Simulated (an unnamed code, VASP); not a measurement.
**Two plane-wave programs on SnGe3**

```
Sn Ge
1.0
    -2.21072    2.21072    4.50822
     2.21072   -2.21072    4.50822
     2.21072    2.21072   -4.50822
Sn Ge
1 3
Direct
  0.00000 0.00000 0.00000
  0.50000 0.50000 0.00000
  0.25000 0.75000 0.50000
  0.75000 0.25000 0.50000
```

Change from the starting cell: volume scaled by 1.04.

Alike in both runs: task single point; functional PBE; k mesh 9 × 9 × 9; occupations fermi-dirac, width 0.05 eV; no spin polarisation.

```csv
,VASP,unnamed code
version,VASP 6.6.1,unnamed code
potentials or method,"VASP PAW PBE potentials, release 64 (Sn_d, Ge_d)",unnamed-code PAW
plane-wave cutoff (eV),520,420
valence electrons in the cell,56,56
```

```tsv
	VASP	unnamed code	unnamed code less VASP
gap on the k mesh at the Fermi level (eV)	none	none	-
pressure (GPa)	-1.0	-1.0	+0.02
largest component of the traceless stress (GPa)	0.34	0.34	+0.002
```

A gap of «none» marks a metal or a gap that the smearing closes. The functional is the same, so the differences come from potentials, cutoffs and numerics.

Cost of the runs:

|  | VASP | unnamed code |
| --- | --- | --- |
| wall time | not given | 9.7 s |
| run on | 1 core | 2 threads |
| processor | Intel Xeon Platinum 8488C (Sapphire Rapids) | Intel Xeon at 2.5 GHz (Skylake/Cascade Lake) |
| launch command | `mpirun -np 1 vasp_std > vasp.out` | `dft run input.yaml --threads 2 --pin off --max-ram 5120MiB --backend cpu --events-out ev --progress --plain --runs-dir out` |

Each run was timed once on a shared host, so it is rough. A run may also have computed things that aren't shown. The unnamed code was a development build.
